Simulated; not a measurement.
# EuMn2P2 (P-3m1): single point with PBE0

Aim: the single point of EuMn2P2 with PBE0.

Program: an electronic-structure code. These are calculated values, not measurements. Logs are shortened: lines on timing, memory, paths and dates and some standing lists are left out, and cuts for length are marked.

**Measured values to compare with.**

“Magnetic phase crossover in strongly correlated EuMn2P2”, 2022, arxiv:2209.01707 reports, for a bulk crystal of EuMn2P2: band gap 0.2 eV (from transport).

The results are compared with them further down.

### Step 1. The crystal as given

The structure is trigonal, space group P-3m1 (No. 164). Conventional cell: a = 4.143 Å, b = 4.143 Å, c = 7.034 Å, α = 90.00°, β = 90.00°, γ = 120.00°. Eu (site symmetry -3m) has 6 P at 3.01 Å as nearest neighbours. Mn (site symmetry 3m) has 4 P at 2.53 to 2.54 Å as nearest neighbours. Around P (site symmetry 3m) lie 4 Mn at 2.53 to 2.54 Å.

### Step 2. Single point, PBE0, collinear spin, ferromagnetic start

input reads:

```
crystal:
  lattice:
    - [4.143, 0.0, 0.0]
    - [-2.0715, 3.5879432479, 0.0]
    - [0.0, 0.0, 7.034]
  atoms:
    - { symbol: Eu, position: [0.0, 0.0, 0.0], spin: 7.0 }
    - { symbol: Mn, position: [0.6666666667, 0.3333333333, 0.38], spin: 4.0 }
    - { symbol: Mn, position: [0.3333333333, 0.6666666667, 0.62], spin: 4.0 }
    - { symbol: P, position: [0.6666666667, 0.3333333333, 0.74] }
    - { symbol: P, position: [0.3333333333, 0.6666666667, 0.26] }
hamiltonian:
  xc: pbe0
  pseudopotentials: { kind: paw }
magnetization:
  spin_polarized: true
kpoints:
  mp_grid: { grid: [6, 6, 4] }
scf:
  occupations: { method: fermi_dirac, width: 0.05 }
output:
  forces: true
  stress: true
  eigenvalues: true
```

Potentials or basis: built-in PAW.

Log:

```text
Warning: output.stress: scf.convergence.dr2_threshold = 1e-7 eV (the SCF's general default) is looser than the 5e-10 eV advised for a printed stress (1e-10 eV for each atom of the cell: 5). What an SCF threshold leaves in a stress goes as its square root, and in the free energy as the threshold itself, and one threshold admits the most on a small cell: of the crystals measured, under no hybrid functional and no lock of the moments, on runs that ended without the residual-converged pass, on stresses that held no estimate of that error, the worst erred by over 100 MPa in a component at 1e-7 eV an atom and by under 5 at 1e-10. Set scf.convergence.dr2_threshold to 5e-10 eV or tighter. The threshold is an SCF's pass mark: one that does not reach it within its budget of iterations ends unconverged, or closes short of it on a stop that the run arms, and scf.convergence.dr2_threshold's page says what that costs each kind of run
Warning: output.stress: scf.exx.energy_threshold = 1e-6 eV is looser than the 5e-8 eV advised for a stress under a hybrid functional (1e-8 eV for each atom of the cell: 5). Every SCF of the exchange loop can meet its threshold on dr2 while the loop round them stops early: no threshold on dr2 bounds what that leaves in the stress. Set scf.exx.energy_threshold to 5e-8 eV or tighter. The threshold is the loop's pass mark: a loop that does not reach it within its budget of cycles ends unconverged, and scf.exx.energy_threshold's page has the law
GPUs: using 1 of 1 available (devices: 1).
Engine: dft, x86_64-unknown-linux-gnu
Pseudopotentials: kind: paw
Pseudopotential: Eu, paw, valence charge 17, recommended cutoff 420 eV (normal), Eu.paw
Pseudopotential: Mn, paw, valence charge 15, recommended cutoff 420 eV (normal), Mn.paw
Pseudopotential: P, paw, valence charge 5, recommended cutoff 420 eV (normal), P.paw
Functional definition: PBE0
  parameter a = 0.25
  parameter kappa = 0.804
  parameter beta = 0.06672455060314922
  exchange = (1 - a)*pbe_x(kappa = kappa, mu = beta*pi^2/3) + a*exact_x
  correlation = pbe_c(beta = beta)
device memory: the entry about to start is reckoned to put 2.6 GiB on a device that reports 37.9 GiB free (of which the cap on the GPU budget leaves the run 18.0 GiB)
GPU FFT provider: cuFFT
GPU libraries: cuBLAS 13.8.2, cuFFT 12.4.0, cuSOLVER 12.3.4
Crystal: 5 atoms, lattice volume = 104.559 Å³
Basis set: ecut = 420 eV, 2027 PW (Γ), exchange–correlation on 60×60×96 points (8 copies of the dense FFT grid, shifted against one another)
Bands: 44, of which v1, the nominal top of the filled ones, is band 29 counted from 1 (28 counted from 0)
Symmetry: 12 space group operations
Space group: P-3m1 (ITA 164), of the structure as read, at distance tolerance 4.7e-5 Å
Magnetic group: BNS 164.85 (UNI 1315), of the structure as read, at distance tolerance 4.7e-5 Å
k-points: 24 of 144
Non-local potential: Eu, projectors of the file, l = 0: 3, l = 1: 2, l = 2: 2, l = 3: 3
Non-local potential: Mn, projectors of the file, l = 0: 3, l = 1: 2, l = 2: 3, l = 3: 1
Non-local potential: P, projectors of the file, l = 0: 2, l = 1: 2, l = 2: 2
PAW form: soft (Blöchl's): semilocal exchange-correlation on the pseudo side does not see the compensation charge
PAW frozen core: Eu, regenerated for the run's functional, and the local potential with it (the file was generated under x = pbe(κ = 0.804, μ = 0.2195149727645171), c = pbe(β = 0.06672455060314922))
PAW frozen core: Mn, regenerated for the run's functional, and the local potential with it (the file was generated under x = pbe(κ = 0.804, μ = 0.2195149727645171), c = pbe(β = 0.06672455060314922))
PAW frozen core: P, regenerated for the run's functional, and the local potential with it (the file was generated under x = pbe(κ = 0.804, μ = 0.2195149727645171), c = pbe(β = 0.06672455060314922))
PAW one-centre angular grid: Eu, 590 points (default); XC on 64 Gauss nodes
PAW one-centre angular grid: Mn, 590 points (default); XC on 64 Gauss nodes
PAW one-centre angular grid: P, 110 points (default); XC on 64 Gauss nodes
Initial density: superposition of atomic densities (chi_scale 0.1, normalization cell)
Starting moments: Σ|m| = 15 μB on 3 of 5 sites
Initial wavefunctions: pseudopotential atomic-orbital guess
GPU buffer pool allocated for 43200 grid points (all kernels)
GPU transforms: local potential and band sums: pruned to the plane-wave sphere, on 27×27×48
Functional: x = pbe(κ = 0.804, μ = 0.2195149727645171), c = pbe(β = 0.06672455060314922), warm-up for x = 0.75 pbe(κ = 0.804, μ = 0.2195149727645171) + 0.25 exact, c = pbe(β = 0.06672455060314922)
[... 217 lines left out ...]
SCF 9 converged in 12 iterations: F = -18080.695763 eV  dr2 = 1.42e-10
  Residual-converged pass: ⟨swp⟩=3.5  Hψ=4658  notcnv=0  max |occ|·‖R‖ = 2.7e-7 eV (tolerance 2.7e-7 eV)  dr2=1.46e-10  dr2_m=8.91e-12  dr2_onsite=3.41e-11  max |Δocc| = 5.1e-13
hybrid outer 8: dexx = +2.435e-5 eV, tail = 4.39e-6 eV, Δε = 6.03e-2 eV (about 2.34e-2 eV left of the loop's levels), ΔF = 3.08e-3 eV/Å (tail 1.19e-3)
GPU FFT provider: cuFFT
GPU libraries: cuBLAS 13.8.2, cuFFT 12.4.0, cuSOLVER 12.3.4
GPU buffer pool allocated for 43200 grid points (all kernels)
GPU transforms: local potential and band sums: pruned to the plane-wave sphere, on 27×27×48
Exchange kernel: α = 0.2500, full range, Wigner–Seitz truncation, v(0) = 20913.7345 eV·Å³, q-mesh 6×6×4, nearest image of the exchange supercell L = 24.86 Å, pair-density grid 18×18×30, without the augmentation charges, whose exchange is taken in its separable form by FFT convolution over the k-point mesh (sized by the pseudopotential files, 24×24×48 at the most), smooth part of the exact exchange by density-matrix convolution in up to 7.77 GiB of GPU memory as planned if the GPU has room (build and FFT work areas not counted)
Frozen-core exchange: fock
SCF iter   1: F=—  HF=-18080.695763 eV  |F-HF|=—  |Δ(HF+E_count)|=         —  Δρ=4.19e-7 (↑4.19e-7 ↓2.10e-7)  dr2=1.16e-9  dr2_m=5.50e-11  M=16.906 μB ∫|m|=17.066 μB  β_m=0.30  ethr=3.31e-10  ⟨swp⟩=9.9  Hψ=5659  notcnv=0
preconditioner: auto → none  [insulator: Δε(μ)=0.174 eV  Ē_g=12.682 eV  σ=0.050 eV  W_gap=0.58  n_scr=22 (ndim 8)  ℏωp=22.7 eV  f_vac=0.006  D(μ)=0.22/eV (n_scr^D=0)]
SCF iter   2: F=—  HF=-18080.695763 eV  |F-HF|=—  |Δ(HF+E_count)|=   2.87e-9  Δρ=4.07e-7 (↑4.07e-7 ↓1.84e-7)  dr2=2.80e-10  dr2_m=5.62e-11  M=16.906 μB ∫|m|=17.066 μB  β_m=0.41  ethr=2.29e-12 (applied; sched 1.00e-12)  ⟨swp⟩=4.4  Hψ=4827  notcnv=0
SCF iter   3: F=-18080.695763 eV  HF=-18080.695763 eV  |F-HF|=1.09e-11  |Δ(HF+E_count)|=  5.75e-10  Δρ=2.36e-7 (↑2.36e-7 ↓1.33e-7)  dr2=6.09e-11  dr2_m=2.17e-11  M=16.906 μB ∫|m|=17.066 μB  ethr=1.67e-12 (applied; sched 1.00e-12)  ⟨swp⟩=3.1  Hψ=3691  notcnv=0
SCF 10 converged in 3 iterations: F = -18080.695763 eV  dr2 = 6.09e-11
  Residual-converged pass: ⟨swp⟩=3.8  Hψ=4776  notcnv=0  max |occ|·‖R‖ = 2.7e-7 eV (tolerance 2.7e-7 eV)  dr2=6.01e-11  dr2_m=2.23e-11  dr2_onsite=2.63e-11  max |Δocc| = 2.8e-13
hybrid outer 9: dexx = +4.930e-9 eV, tail = 2.51e-10 eV, Δε = 5.75e-4 eV (about 9.48e-5 eV left of the loop's levels), ΔF = 5.43e-5 eV/Å (tail 2.12e-5)
this state was not tested for a lower state beside it, because the functional holds exact exchange (a hybrid, or Hartree-Fock), whose exchange loop this test does not read (fock_operator); the stability check (scf.self_checks: high) cannot read this state: a pseudopotential is PAW: the check reads norm-conserving sets alone
hybrid SCF converged: 9 outer / 88 inner (+31 warm-up), last move |dexx| = 4.93e-9 eV, tail = 2.51e-10 eV
Magnetization: 16.9055 μB (36.9528 up, 20.0472 down)
Absolute magnetization: 17.0672 μB (∫|ρ↑−ρ↓|, with the PAW one-centre terms)
Spin contamination: 0.0858 ħ² per cell (⟨S²⟩ above its minimum at these occupations)
Per-site moments (μB) at R_I (Å): [(6.945425381526439, 1.2420387155546793), (4.334630698821304, 1.0445490000000002), (4.334630698821303, 1.0445490000000002), (0.009694384839938243, 1.0445490000000002), (0.009694384839938617, 1.0445490000000002)]
Free energy (F): -18080.695763 eV
Frozen-core exchange: fock
Harris-Foulkes:  -18080.695763 eV  (|F-HF|=1.09e-11)
Internal energy: -18080.694077 eV  (E = F + TS)
E sigma→0 (E₀):  -18080.694920 eV
Entropy (-TS):   -0.001686 eV (-0.337 meV/atom)
Fermi energy:    10.706035 eV
--- Per-component energies (eV) ---
  E_band       = -741.234345
  E_kinetic    = 1087.306340
  E_local      = -7107.226906  (includes V_loc(G=0)·N_el)
  E_nonlocal   = 1053.500415
  E_hartree    = 2924.396875
  E_xc         = -403.830072
  E_vxc        = -470.458862  (∫ρ·V_xc dr)
  E_exx        = -225.363160  (= α·E_x^exact, valence–valence)
  E_paw        = -10040.673191  (= ΣΔE_a)
  E_vpaw       = -702.422577  (= ΣTr[D̂ρ^β])
  E_aug_tail   = -0.000014  (compensation charges beyond the density's cutoff)
  E_ewald      = -5368.521358
  E_core_change = -0.283004  (= ΣΔE_core)
  E_smearing   = -0.001686  (= −TS)
  E_closure    = -0.000001  (closes the sum)
  Σ components = -18080.695763   (vs F -18080.695763, Δ=-3.64e-12)
--- Forces (eV/Å), atoms counted from 1 ---
  atom   1  Eu     0.00000000     0.00000000     0.00000000
  atom   2  Mn    -0.00000000    -0.00000000    -0.50596943
  atom   3  Mn     0.00000000     0.00000000     0.50596943
  atom   4  P      0.00000000    -0.00000000    -0.19719830
  atom   5  P      0.00000000     0.00000000     0.19719830
  max |Σ_I F_I| component: 1.85e-17 eV/Å
--- Stress (GPa, compression-positive) ---
        4.038341       0.000000       0.000000
        0.000000       4.038341      -0.000000
        0.000000      -0.000000       3.368037
  P = ⅓ Tr σ = 3.8149 GPa (38.149 kbar)
--- Band table (eV; the first three rows and the last of 48) ---
  k-point 0 ↑: bands = ["-78.1316", "-78.1222", "-45.5285", "-45.5052", "-45.5052", "-45.4988", "-45.4748", "-45.4748", "-32.7404", "-10.6200", "-10.3940", "-10.3940", "-2.9169", "-1.5305", "3.5792", "3.5792", "3.7346", "3.7346", "3.8146", "3.9783", "4.5065", "4.5065", "5.1154", "5.1167", "5.1167", "8.6991", "8.7177", "8.7177", "8.9022", "8.9022", "9.1007", "9.1571", "9.1571", "9.2249", "11.0718", "11.2675", "11.2675", "12.4056", "13.1721", "13.6461", "13.7835", "13.7835", "14.8257", "14.8257"]
  k-point 1 ↑: bands = ["-78.1316", "-78.1222", "-45.5284", "-45.5052", "-45.5052", "-45.4988", "-45.4748", "-45.4748", "-32.7403", "-10.6219", "-10.3940", "-10.3940", "-2.7512", "-1.7599", "3.4306", "3.5578", "3.5578", "3.7498", "3.7498", "4.5270", "4.5270", "4.5780", "5.1034", "5.1034", "5.2324", "8.5920", "8.7287", "8.7287", "9.0091", "9.0091", "9.0911", "9.1567", "9.1567", "9.2248", "9.7300", "10.8523", "10.8523", "13.1106", "13.6553", "13.8694", "13.9022", "13.9022", "15.1700", "15.1700"]
  k-point 2 ↑: bands = ["-78.1316", "-78.1222", "-45.5284", "-45.5052", "-45.5052", "-45.4989", "-45.4748", "-45.4748", "-32.7404", "-10.6239", "-10.3939", "-10.3939", "-2.4244", "-2.1493", "3.2974", "3.5392", "3.5392", "3.7633", "3.7633", "4.5473", "4.5473", "4.8034", "5.0903", "5.0903", "5.5492", "8.2787", "8.7378", "8.7378", "9.0459", "9.1556", "9.1556", "9.2015", "9.2015", "9.2246", "9.2415", "10.1986", "10.1986", "13.0688", "13.7527", "13.8825", "13.8825", "15.3274", "16.1345", "16.1345"]
  k-point 23 ↓: bands = ["-72.1331", "-72.1331", "-39.0614", "-39.0614", "-39.0507", "-39.0069", "-39.0069", "-39.0013", "-29.3365", "-8.0733", "-8.0733", "-7.9464", "-1.1789", "-1.1789", "5.4982", "5.4982", "6.1078", "6.2599", "7.1810", "7.1810", "11.5604", "12.1733", "12.1733", "12.3827", "13.1296", "13.9001", "13.9001", "14.3111", "14.3111", "15.4493", "15.9955", "15.9955", "16.2811", "17.6887", "17.6887", "17.9561", "18.8627", "18.8627", "18.9652", "20.1894", "20.1894", "20.4731", "20.4998", "20.4998"]
```

Wall time 1.9 min (1 × NVIDIA H100 80GB HBM3 with 2 threads of AMD EPYC 7R13 (Zen 3), shared host); peak memory 4.2 GiB.

Results:

```
Free energy            : -18080.6958 eV
Pressure               : 3.8 GPa
Largest force          : 0.506 eV/Å
Band gap on the k mesh : none (metal or under the smearing width)
Net moment             : 16.91 μB per cell
Absolute moment        : 17.07 μB per cell
Site moments           : Eu +6.95; Mn +4.33; P +0.01 μB
```

Forces on the atoms (eV/Å):
```
Eu   0.000  0.000  0.000
Mn   0.000  0.000 -0.506
Mn   0.000  0.000  0.506
P    0.000  0.000 -0.197
P    0.000  0.000  0.197
```

Levels at points of the mesh, in eV from the Fermi level:
Spin up:
```
             k point  band 33  band 34  band 35  band 36  band 37  band 38  band 39  band 40  band 41  band 42
  (0.00, 0.00, 0.00)    -1.55    -1.48     0.37     0.56     0.56     1.70     2.47     2.94     3.08     3.08
 (0.00, 0.00, -0.50)    -1.50    -1.48    -1.46    -0.51    -0.51     2.36     3.05     3.18     3.18     4.62
 (0.00, -0.50, 0.00)    -1.55    -1.54    -1.53    -1.42    -1.32     1.76     4.04     4.13     5.63     6.04
(0.00, -0.50, -0.50)    -1.54    -1.53    -1.50    -0.93    -0.81     1.29     2.93     3.57     4.53     4.68
```
Spin down:
```csv
k point,band 16,band 17,band 18,band 19,band 20,band 21,band 22,band 23,band 24,band 25
"(0.00, 0.00, 0.00)",-3.47,-3.47,-3.17,-3.17,-3.07,1.43,1.43,2.39,2.85,2.91
"(0.00, 0.00, -0.50)",-4.51,-3.57,-3.57,-3.06,-3.06,1.84,1.84,2.33,2.33,2.38
"(0.00, -0.50, 0.00)",-5.10,-3.99,-3.61,-3.52,-3.25,-0.38,1.54,1.64,2.32,2.34
"(0.00, -0.50, -0.50)",-5.53,-3.87,-3.63,-3.24,-3.11,0.81,0.85,1.49,1.90,2.44
```

Caveat: the magnetic or orbital state may not be the lowest; spin-orbit coupling is left out, which moves the levels of the heavy elements; only a ferromagnetic start was run, and an antiferromagnetic order may lie lower in energy; the PAW data sets come from PBE, with cores solved anew for the run's functional, which leaves a small shift of forces and pressure; the thresholds are loose for stress. The state reached can hang on the start; a lower one may exist.

### Step 3. Against experiment

Step 2. A measured gap of EuMn2P2 is 0.2 eV (from transport; “Magnetic phase crossover in strongly correlated EuMn2P2”, 2022, arxiv:2209.01707); the calculated 0.00 eV misses it by -0.20 eV. Spin-orbit coupling on Eu is left out. The value is that of PBE0 on a finite k mesh, which can miss the band edges, without temperature or zero-point motion. The run's magnetic order (collinear spin, ferromagnetic start) needn't be the measured crystal's.
